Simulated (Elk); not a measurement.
## BAs under changes of volume

One of the cells (13.899 Å³/atom); the others are scaled copies at fixed shape and fractional positions:

```xyz
2
Lattice="0.0000 2.4043 2.4043 2.4043 0.0000 2.4043 2.4043 2.4043 0.0000" Properties=species:S:1:pos:R:3 pbc="T T T"
As    3.6065    3.6065    3.6065
B     0.0000    0.0000    0.0000
```

| Item | Value |
| --- | --- |
| Program | Elk 11.2.3 (patched build) |
| Functional | PBEsol |
| Potentials or basis | APW+lo converged |
| rgkmax | 10 |
| k mesh | 10 × 10 × 10 |
| Occupations | fermi-dirac, width 0.05 eV |
| Spin | no spin polarisation |

| volume (Å³/atom) | energy over the lowest point (meV/atom) | gap on the mesh (eV) |
| --- | --- | --- |
| 12.809 | 18.22 | 1.02 |
| 13.081 | 6.24 | 1.05 |
| 13.354 | 0.00 | 1.07 |
| 13.899 | ? | ? |
| 14.171 | 10.35 | 1.12 |
| 14.444 | 21.97 | 1.14 |

Task: What does the run at 13.899 Å³/atom give?

Result: Energy over the lowest point 2.53 meV/atom; gap on the mesh 1.11 eV.

Worked out: A Birch-Murnaghan fit of order 3 (a polynomial in V^(-2/3)) to the other rows has its minimum at 13.55 Å³/atom with B0 = V·E''(V) = 140 GPa and B' = 4.2. It gives 2.56 meV/atom at 13.899 Å³/atom, against the run's 2.53. A straight line through the other rows of the gap, of slope 0.953 eV per unit of ln V, gives 1.10 eV, against the run's 1.11.

Energies are extrapolated to zero smearing.

Caveats: some core charge leaks from the spheres.

A mesh can miss the band edges. Spin-orbit coupling on As is left out.

Time and hardware: 6 timed runs behind this (PBEsol equation of state; inputs of 2 atoms) took 3 to 4.2 min of wall time each (median 3.6 min), on 4 threads of Intel Xeon at 2.5 GHz (Skylake/Cascade Lake). Launch command: `OMP_NUM_THREADS=4 elk`. The hosts were shared with other jobs.
